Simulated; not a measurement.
**Convergence test, Ni3Sn**

These are results of an electronic-structure code, DFT PBE, scalar-relativistic, plane waves, PAW, not measurements.

```yaml
crystal:
  lattice:
    - [4.22901, 0.02989, -0.00515]
    - [0.03734, 5.33315, -0.04854]
    - [-0.00549, -0.04136, 4.55404]
  atoms:
    - { symbol: Ni, position: [0.50867, 0.75404, 0.82111] }
    - { symbol: Ni, position: [0.49066, 0.24563, 0.83882] }
    - { symbol: Ni, position: [0.99149, 0.75023, 0.16490] }
    - { symbol: Ni, position: [0.98773, 0.24123, 0.18299] }
    - { symbol: Ni, position: [0.01034, 0.49654, 0.69622] }
    - { symbol: Ni, position: [0.50412, 0.00144, 0.30930] }
    - { symbol: Sn, position: [0.52267, 0.48643, 0.32359] }
    - { symbol: Sn, position: [0.99740, 0.00705, 0.67145] }
```

```json
{
 "plane-wave cutoff": "420 eV",
 "occupation rule": "Gaussian smearing, 0.1 eV",
 "spin treatment": "unpolarised"
}
```

The atoms are held and the k-point mesh is swept. Energies are extrapolated to zero smearing and count from the reference run, 8×6×6. The cell was strained and its atoms displaced at random, so that forces don't vanish. The meshes are Γ-centred. Pressure is positive in compression.

Times are rough; the reference took 62 s on 2 threads of Intel(R) Xeon(R) Processor @ 2.70GHz, on a shared host, peak memory 1.1 GiB.

Q: Tried: 1×1×1, 2×1×2, 2×2×2, 4×2×4, 4×4×4, 6×4×4, 8×6×6. From which k-point mesh on does the energy per atom stay within 100, 10 and 1 meV of the reference?

A: 2×2×2 for 100 meV, 4×2×4 for 10 meV, 6×4×4 for 1 meV. The reference itself isn't shown to be converged. At 4×2×4, where the energy is within 10 meV, force components still miss by up to 0.085 eV/Å, where the largest force is 1.838 eV/Å.

| mesh | ΔE (meV/atom) | P (GPa) | largest change of a force component (eV/Å) | irreducible points | wall time (s) |
| --- | --- | --- | --- | --- | --- |
| 1×1×1 | 470 | 5.79 | 0.480 | 1 | 1.7 |
| 2×1×2 | 291 | 6.28 | 0.406 | 4 | 2.7 |
| 2×2×2 | 15.1 | 3.19 | 0.113 | 8 | 3.2 |
| 4×2×4 | 5.72 | 3.62 | 0.085 | 20 | 10 |
| 4×4×4 | -1.55 | 3.46 | 0.032 | 36 | 15 |
| 6×4×4 | -0.32 | 3.51 | 0.017 | 52 | 22 |
| 8×6×6 | 0.00 | 3.52 | 0.000 | 148 | 62 |

8 further runs of this set didn't finish or converge.